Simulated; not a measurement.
Geometry optimisation: input, command and trajectory.

```yaml
crystal:
  lattice:
    - [4.980009636, -1.7475400495, 0.0199394861]
    - [4.980009636, 1.7475400495, 0.0199394861]
    - [-4.0874612434, 0.0, 6.9201508608]
  atoms:
    - { symbol: Ta, position: [0.8489687854, 0.8489687854, 0.8120317055] }
    - { symbol: Ta, position: [0.1510312146, 0.1510312146, 0.1879682945] }
    - { symbol: Sb, position: [0.1466002275, 0.1466002275, 0.5335429869] }
    - { symbol: Sb, position: [0.8533997725, 0.8533997725, 0.4664570131] }
    - { symbol: Sb, position: [0.4053619409, 0.4053619409, 0.117724945] }
    - { symbol: Sb, position: [0.5946380591, 0.5946380591, 0.882275055] }
basis:
  ecutwfc: 420
kpoints:
  mp_grid: { grid: [10, 10, 6] }
hamiltonian:
  xc: pbesol
scf:
  occupations: { method: gaussian, width: 0.1 }
output:
  forces: true
  stress: true
  eigenvalues: true
relax:
  adjacent_minimum: "off"
  f_tol: 0.01
  max_steps: 30
  cell: { stress_tol: 0.1, fix: [volume] }
```

```bash
dft run input.yaml --threads 2 --pin off --max-ram 5120MiB --backend cpu --events-out ev --progress --plain --runs-dir out
```

Theory: DFT PBEsol, scalar-relativistic, plane waves, PAW.

The volume is held at 0.91 times that of the relaxed cell.

Of 4 frames 3 are shown, positions in Å and forces in eV/Å; the SCF threshold varies from step to step. Steps run on the plane waves of an earlier cell, with a Pulay correction in the pressure. The basis is chosen afresh for the last frame, the zero of the energies, and at times for earlier ones too; energy and pressure step there, also at an unchanged geometry. The mark taken_back stands on steps that the optimiser undid.

```xyz
6
Lattice="4.9800 -1.7475 0.0199 4.9800 1.7475 0.0199 -4.0875 0.0000 6.9202" Properties=species:S:1:pos:R:3:forces:R:3 pbc="T T T" step=1 free_energy_over_end_meV_per_atom=0.87 pressure_GPa=13.46
Ta    5.1366    0.0000    5.6532   -0.0426    0.0000    0.0156
Ta    0.7360    0.0000    1.3068    0.0426    0.0000   -0.0156
Sb   -0.7207    0.0000    3.6980   -0.1171    0.0000   -0.0315
Sb    6.5933    0.0000    3.2620    0.1171    0.0000    0.0315
Sb    3.5562    0.0000    0.8308   -0.1308    0.0000    0.1483
Sb    2.3163    0.0000    6.1292    0.1308    0.0000   -0.1483
6
Lattice="5.0437 -1.7228 0.0399 5.0437 1.7228 0.0399 -4.1119 0.0000 6.9146" Properties=species:S:1:pos:R:3:forces:R:3 pbc="T T T" step=2 free_energy_over_end_meV_per_atom=11.10 pressure_GPa=11.65 taken_back
Ta    5.2228    0.0000    5.6968    0.0667    0.0000   -0.1097
Ta    0.7527    0.0000    1.2976   -0.0667    0.0000    0.1097
Sb   -0.7387    0.0000    3.6926    0.5893    0.0000    0.0863
Sb    6.7141    0.0000    3.3017   -0.5893    0.0000   -0.0863
Sb    3.5684    0.0000    0.9169    0.4500    0.0000   -0.5501
Sb    2.4070    0.0000    6.0775   -0.4500    0.0000    0.5501
6
Lattice="4.9950 -1.7404 0.0242 4.9950 1.7404 0.0242 -4.0939 0.0000 6.9245" Properties=species:S:1:pos:R:3:forces:R:3 pbc="T T T" step=4 free_energy_over_end_meV_per_atom=0.00 pressure_GPa=13.02
Ta    5.1548    0.0000    5.6659   -0.0030    0.0000    0.0024
Ta    0.7412    0.0000    1.3069    0.0030    0.0000   -0.0024
Sb   -0.7241    0.0000    3.6981    0.0079    0.0000   -0.0011
Sb    6.6201    0.0000    3.2747   -0.0079    0.0000    0.0011
Sb    3.5601    0.0000    0.8494    0.0052    0.0000   -0.0039
Sb    2.3359    0.0000    6.1234   -0.0052    0.0000    0.0039
```

It took 32 s on 2 threads of AMD EPYC 9R45 96-Core Processor (Zen 5), on a shared host, peak memory 1.1 GiB.

Spin–orbit coupling is left out, which can shift energies with elements as heavy as these.